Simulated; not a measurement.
Write the native input for the program that does the following.

- Task: single point
- Functional: PBE
- Potentials or basis: all-electron LAPW, scalar-relativistic
- Cutoff: 253 eV (chosen from the basis error)
- Basis error allowed: 0.001 eV/atom
- k mesh: 8 × 8 × 8
- Occupations: gaussian, width 0.027 eV
- Spin: no spin polarisation

The system is TiPd.

```
CELL_PARAMETERS angstrom
3.18000 0.00000 0.00000
0.00000 3.18000 0.00000
0.00000 0.00000 3.18000
ATOMIC_POSITIONS crystal
Pd 0.00000 0.00000 0.00000
Ti 0.50000 0.50000 0.50000
```

The input as run:

input.yaml

```yaml
crystal:
  lattice:
    - [3.18, 0.0, 0.0]
    - [0.0, 3.18, 0.0]
    - [0.0, 0.0, 3.18]
  atoms:
    - { symbol: Pd, position: [0.0, 0.0, 0.0] }
    - { symbol: Ti, position: [0.5, 0.5, 0.5] }
kpoints:
  mp_grid: { grid: [8, 8, 8] }
scf:
  occupations: { method: gaussian, width: 0.027 }
hamiltonian:
  xc: pbe
  pseudopotentials: { kind: all_electron, lapw: { basis_error: 0.001 } }
output:
  forces: true
  stress: true
  eigenvalues: true
```

Potentials or basis: all-electron LAPW, scalar-relativistic.

Launch:

```bash
$ dft run input.yaml --threads 1 --pin off --max-ram 3072MiB --backend cpu --events-out ev --progress --plain --runs-dir out
```

It gave:

```
Pressure               : -0.5 GPa
Band gap on the k mesh : none (metal or under the smearing width)
```

Wall time 23 s on 1 thread of Intel(R) Xeon(R) Processor @ 2.50GHz (Skylake/Cascade Lake) (shared host), peak memory 0.33 GiB.
